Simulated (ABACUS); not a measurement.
**SiC (Moissanite 3C): single point with LDA**

**Experimental background.**

From “Insight into the structural, elastic and electronic properties of a new orthorhombic 6O-SiC polytype”, 2020, pmc:7200658, for a bulk crystal of SiC: band gap 2.4 eV (indirect).

SiC (Moissanite 3C):

```
Si C
1.0
     0.00000    2.17900    2.17900
     2.17900    0.00000    2.17900
     2.17900    2.17900    0.00000
Si C
1 1
Direct
  0.00000 0.00000 0.00000
  0.75000 0.75000 0.75000
```

| Quantity | Value |
| --- | --- |
| Program | ABACUS 3.10.1 |
| Task | single point |
| Functional | LDA |
| Potentials or basis | GBRV ultrasoft 1.5 LDA |
| Cutoff | 544 eV |
| Density cutoff | 4354 eV |
| Basis | plane waves |
| k mesh | 8 × 8 × 8 |
| Occupations | fermi-dirac, width 0.05 eV |
| Spin | no spin polarisation |
| Radial cutoff of the potentials (pseudo_rcut) | 10 bohr |
| SCF threshold on the density | 1e-08 |
| Max SCF steps | 100 |
| Eigensolver | dav |
| Mixing | broyden |
| Mixing share | 0.7 |
| Symmetry key | 1 |
| Bands | 14 |

```
Pressure               : -4.6 GPa
Band gap on the k mesh : 1.32 eV, indirect (least direct gap 4.51 eV)
```

Levels at points of the mesh, in eV from the valence-band top:
```
           k point  band 2  band 3  band 4  band 5  band 6  band 7
(0.00, 0.00, 0.00)    0.00    0.00    0.00    6.28    7.19    7.19
(0.50, 0.50, 0.50)   -8.56   -1.06   -1.06    5.39    7.14    7.14
(0.50, 0.50, 0.00)   -7.82   -3.20   -3.20    1.32    4.19   13.82
```

Run time: 7.9 s on 4 MPI ranks on Intel(R) Xeon(R) Platinum 8259CL CPU @ 2.50GHz (Skylake/Cascade Lake) (shared host), peak memory 0.44 GiB a rank.

Measured gap of SiC: 2.4 eV (indirect; quoted in “Insight into the structural, elastic and electronic properties of a new orthorhombic 6O-SiC polytype”, 2020, pmc:7200658). This calculation gives 1.32 eV (-1.08 eV). The value is that of LDA on a finite k mesh, which can miss the band edges, without temperature or zero-point motion. Semilocal functionals fall short of measured gaps as a rule.
